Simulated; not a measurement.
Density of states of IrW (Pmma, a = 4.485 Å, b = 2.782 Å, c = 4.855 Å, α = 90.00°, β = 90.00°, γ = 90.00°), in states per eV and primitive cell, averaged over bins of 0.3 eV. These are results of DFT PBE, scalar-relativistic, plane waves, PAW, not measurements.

Settings: cutoff 420 eV, Γ-centred mesh 10×16×10 on the computed 4-atom cell, Gaussian smearing of 0.10 eV; no spin polarisation.

The cell is relaxed at this level. The states (both spins) are summed by tetrahedra on a 15×24×15 mesh at the self-consistent density. Energies are bin centres; the table starts no lower than −8 eV and ends at 6 eV, or lower where the solved bands end.

It is a metal at this level.

```tsv
E − E_F (eV)	total	W 5d	Ir 5d	W 6s	Ir 6s
-7.90	0.47	0.02	0.02	0.19	0.21
-7.60	0.52	0.03	0.03	0.21	0.23
-7.30	0.66	0.05	0.05	0.25	0.28
-7.00	0.89	0.11	0.12	0.28	0.35
-6.70	2.02	0.52	0.54	0.35	0.57
-6.40	2.93	0.82	1.09	0.43	0.54
-6.10	3.36	0.98	1.48	0.44	0.41
-5.80	4.12	1.28	2.02	0.42	0.34
-5.50	4.79	1.47	2.65	0.35	0.26
-5.20	3.80	1.20	2.18	0.20	0.17
-4.90	3.35	1.07	1.94	0.14	0.14
-4.60	5.38	1.49	3.46	0.18	0.16
-4.30	4.43	1.11	3.03	0.11	0.09
-4.00	4.49	1.16	3.01	0.09	0.12
-3.70	5.10	1.44	3.28	0.10	0.13
-3.40	2.69	0.70	1.77	0.07	0.07
-3.10	4.17	1.00	2.86	0.08	0.11
-2.80	5.25	1.51	3.35	0.10	0.15
-2.50	5.48	1.65	3.42	0.11	0.17
-2.20	5.98	1.79	3.69	0.15	0.16
-1.90	5.00	1.77	2.78	0.15	0.12
-1.60	3.40	1.39	1.68	0.11	0.10
-1.30	4.82	2.23	2.12	0.16	0.12
-1.00	4.83	2.44	1.89	0.17	0.10
-0.70	4.73	2.45	1.72	0.18	0.09
-0.40	3.73	2.08	1.16	0.13	0.07
-0.10	2.74	1.49	0.88	0.08	0.05
0.20	2.00	1.09	0.65	0.05	0.03
0.50	1.71	0.98	0.54	0.03	0.03
0.80	1.71	1.01	0.53	0.03	0.02
1.10	2.28	1.31	0.82	0.03	0.03
1.40	2.84	1.60	1.09	0.03	0.05
1.70	3.33	1.77	1.37	0.04	0.09
2.00	3.87	2.22	1.39	0.05	0.10
2.30	4.07	2.50	1.27	0.07	0.09
2.60	3.66	2.45	0.91	0.08	0.11
2.90	3.21	2.11	0.76	0.09	0.14
3.20	4.05	2.82	0.86	0.13	0.13
3.50	4.17	2.93	0.87	0.13	0.12
3.80	4.00	2.78	0.81	0.15	0.11
4.10	2.53	1.62	0.44	0.18	0.11
4.40	1.54	0.82	0.23	0.17	0.12
4.70	1.25	0.57	0.17	0.18	0.13
5.00	1.21	0.50	0.15	0.18	0.14
5.30	1.11	0.37	0.12	0.18	0.15
5.60	1.09	0.31	0.11	0.19	0.16
```

The columns after the total are the main Löwdin projections on the occupied valence shells of the potentials; 1 other is left out. The rest of the total lies in those, in shells that are empty in the free atom, which aren't projected, and between the atoms.

Spin-orbit coupling is left out, which matters for the bands of heavy elements.

Cost: 1 run of about 1.7 core-minutes, on Intel Xeon 6975P-C (Granite Rapids) (shared hosts).